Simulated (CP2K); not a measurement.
KF (Carobbiite):

```
CELL_PARAMETERS angstrom
3.77857 0.00000 0.00000
1.88928 3.27233 0.00000
1.88928 1.09078 3.08519
ATOMIC_POSITIONS crystal
K 0.00000 0.00000 0.00000
F 0.50000 0.50000 0.50000
```

| Quantity | Value |
| --- | --- |
| Program | CP2K 2026.2 |
| Task | relaxation of cell and atoms |
| Functional | RPBE |
| Potentials or basis | POTENTIAL_UZH K GTH-PBE-q9, F GTH-PBE-q7; DZVP-MOLOPT-PBE-GTH basis |
| Density cutoff | 10204 eV |
| k mesh | 7 × 7 × 7 |
| Occupations | fermi-dirac, width 0.05 eV |
| Spin | no spin polarisation |

At the start: pressure 4.4 GPa; volume 19.07 Å³/atom.

Task: Where does the relaxation end?

Result: Over 7 steps the energy falls by 31.5 meV/atom and the volume is 21.93 Å³/atom (+15.0 %); space group R-3m (No. 166, to 0.05 Å).

The path:
| step | energy change (eV) | largest force (eV/Å) | volume (Å³) |
| --- | --- | --- | --- |
| 1 | 0.0000 | 0.0000 | 38.15 |
| 2 | -0.0030 | 0.0000 | 38.26 |
| 3 | -0.0616 | 0.0000 | 42.75 |
| 4 | -0.0630 | 0.0000 | 43.61 |
| 5 | -0.0629 | 0.0000 | 43.85 |
| 6 | -0.0629 | 0.0000 | 43.86 |
| 7 | -0.0629 | 0.0000 | 43.86 |

Final structure:
```cif
data_structure
_symmetry_space_group_name_H-M 'P 1'
_symmetry_Int_Tables_number 1
_cell_length_a 3.9195
_cell_length_b 3.9203
_cell_length_c 3.9207
_cell_angle_alpha 61.578
_cell_angle_beta 61.193
_cell_angle_gamma 61.190
_cell_volume 43.86
loop_
_atom_site_label
_atom_site_type_symbol
_atom_site_fract_x
_atom_site_fract_y
_atom_site_fract_z
_atom_site_occupancy
K1 K 0.00000 0.00000 0.00000 1
F1 F 0.50000 0.50000 0.50000 1
```

Caveat: the potentials were made for another functional, which shifts forces and pressure; the basis of atomic orbitals isn't converged, which shifts pressures, moduli and gaps; the run breaks the cell's symmetry a little.

Timing: a run of the RPBE cell relaxation behind this (2 atoms in its input) took 4.4 min of wall time on one thread of Arm Neoverse V1. Launch command: `OMP_NUM_THREADS=1 cp2k.psmp -i kf_vcrelax.inp -o kf_vcrelax.out`. The host was shared, so the time is rough.
